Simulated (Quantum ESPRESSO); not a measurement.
**CdO: single point with r2SCAN0**

Crystal: CdO.

```xyz
4
Lattice="3.6439 0.0000 0.0000 -1.8219 3.1557 0.0000 0.0000 0.0000 5.7285" Properties=species:S:1:pos:R:3 pbc="T T T"
Cd    0.0000    2.1038    5.7208
Cd    1.8219    1.0519    2.8566
O     0.0000    2.1038    2.2126
O     1.8219    1.0519    5.0768
```

Measurements of this composition are mostly on another form, of space group No. 225.

```yaml
Program: Quantum ESPRESSO 7.5
Task: single point
Functional: r2SCAN0
Potentials_or_basis: SG15 PBE 1.2
Cutoff: 1197 eV
Density_cutoff: 4789 eV
k_mesh: 3 × 3 × 2
Occupations: fermi-dirac, width 0.05 eV
Spin: no spin polarisation
q_mesh_for_exact_exchange: 3 × 3 × 2
Cutoff_for_exact_exchange: 2394.6 eV
Symmetry: off
Mixing_beta: 0.5
Most_SCF_iterations: 120
SCF_threshold: 1e-07 Ry
```

```yaml
Band_gap_on_the_k_mesh: 1.81 eV, direct
```

Levels at points of the mesh, in eV from the valence-band top:
| k point | band 22 | band 23 | band 24 | band 25 | band 26 | band 27 | band 28 | band 29 | band 30 | band 31 |
| --- | --- | --- | --- | --- | --- | --- | --- | --- | --- | --- |
| (0.00, 0.00, 0.00) | -0.71 | -0.71 | -0.12 | 0.00 | 0.00 | 1.81 | 6.41 | 9.31 | 14.57 | 14.57 |
| (0.00, 0.00, -0.50) | -2.26 | -0.35 | -0.35 | -0.35 | -0.35 | 4.44 | 4.44 | 11.63 | 11.63 | 14.69 |

Wall time 16 min on 2 MPI ranks on Arm Neoverse V1, on a shared host, peak memory 0.6 GiB a rank.

Caveat: the k mesh is coarse (spacing up to 0.66 Å⁻¹), so the values aren't converged, least of all with exact exchange; the mesh is coarse for exact exchange, which widens gaps.
